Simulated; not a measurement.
Ni3Pt:

```
Pt Ni
1.0
     3.62457    0.00000    0.00000
     0.00000    3.62457    0.00000
     0.00000    0.00000    3.62457
Pt Ni
1 3
Direct
  0.00000 0.00000 0.00000
  0.50000 0.50000 0.00000
  0.00000 0.50000 0.50000
  0.50000 0.00000 0.50000
```

The cell comes from a database or a generator and needn't be the stable form of this composition.

Base run:

```yaml
Program: an electronic-structure code
Functional: PBEsol
Potentials_or_basis: all-electron LAPW, scalar-relativistic
Cutoff: 285 eV (chosen from the basis error)
Basis_error_allowed: 0.002 eV/atom
k_mesh: 7 × 7 × 7
Occupations: fermi-dirac, width 0.05 eV
Spin: no spin polarisation
```

Its results: band gap on the k mesh none (metal or under the smearing width); pressure -6.6 GPa.

Q: The run is repeated on the same cell with these changes: spin from no spin polarisation to collinear spin, ferromagnetic start. What comes out?

A: Band gap on the k mesh none (metal or under the smearing width); pressure -5.0 GPa; net moment 2.08 μB per cell; site moments Pt +0.29; Ni +0.62 μB.

Cost: of two timed runs behind this (PBEsol single point; inputs of 4 atoms), the shorter needed 7.5 s of wall time and the longer 16 s, on 4 threads of Arm Neoverse V1. The hosts were shared, and the program was a development build.
